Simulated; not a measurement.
# CaSi2, one cell by several methods

```
CELL_PARAMETERS angstrom
1.91913 1.10801 5.27851
-1.91913 1.10801 5.27851
0.00000 -2.21602 5.27851
ATOMIC_POSITIONS crystal
Ca 0.00000 0.00000 0.00000
Si 0.80316 0.80316 0.80316
Si 0.19684 0.19684 0.19684
```

Atoms are numbered in the order listed.

The conventional cell has a = 3.838 Å, b = 3.838 Å, c = 15.836 Å, α = 90.00°, β = 90.00°, γ = 120.00°. Ca (atom 1) has 8 Si at 3.10 to 3.12 Å as nearest neighbours. Around Si (atom 2) lie 3 Si at 2.41 Å.

The cell is the one relaxed in the Materials Project (mp-2700), not relaxed further here; entries there can be hypothetical.

All numbers are computed: DFT, PBEsol, PAW with the program's default frozen-core files, scalar-relativistic; DFT, PBEsol, all-electron LAPW, scalar-relativistic.

For PAW: a Γ-centred 10×10×10 k mesh, Fermi–Dirac smearing of 0.08 eV, cutoff 420 eV, no spin polarisation; the PAW files were made with PBE, and the program remakes their frozen cores for this functional. LAPW targets a basis error of 1 meV/atom. The runs share mesh, smearing and spin set-up. Plane-wave (PAW) pressures include the program's estimate of the Pulay term.

Stress and pressure are positive in compression.

Levels count from the Fermi level.

PAW results:

```json
{"quantity": "pressure (GPa)", "PAW": "-1.52"}
{"quantity": "stress xx (GPa)", "PAW": "-1.46"}
{"quantity": "stress zz (GPa)", "PAW": "-1.64"}
{"quantity": "force on Si2, z (eV/Å)", "PAW": "-0.076"}
{"quantity": "highest filled level at F (eV)", "PAW": "-1.801"}
{"quantity": "lowest empty level at F (eV)", "PAW": "0.001"}
{"quantity": "highest filled level at S0 (eV)", "PAW": "-1.809"}
{"quantity": "lowest empty level at S0 (eV)", "PAW": "0.433"}
{"quantity": "highest filled level at S2 (eV)", "PAW": "-1.809"}
{"quantity": "lowest empty level at S2 (eV)", "PAW": "0.433"}
```

(1) What does full-potential LAPW give for the same quantities?

## Answers

(1) 
```
                       quantity    LAPW
                 pressure (GPa)   -1.53
                stress xx (GPa)   -1.47
                stress zz (GPa)   -1.67
         force on Si2, z (eV/Å)  -0.074
 highest filled level at F (eV)  -1.803
   lowest empty level at F (eV)   0.004
highest filled level at S0 (eV)  -1.812
  lowest empty level at S0 (eV)   0.433
highest filled level at S2 (eV)  -1.812
  lowest empty level at S2 (eV)   0.433
```

Timing: of two timed runs behind this (inputs of 3 atoms), the shorter took 20 s of wall time and the longer 31 s, on one thread (processor not recorded). The program was a development build.
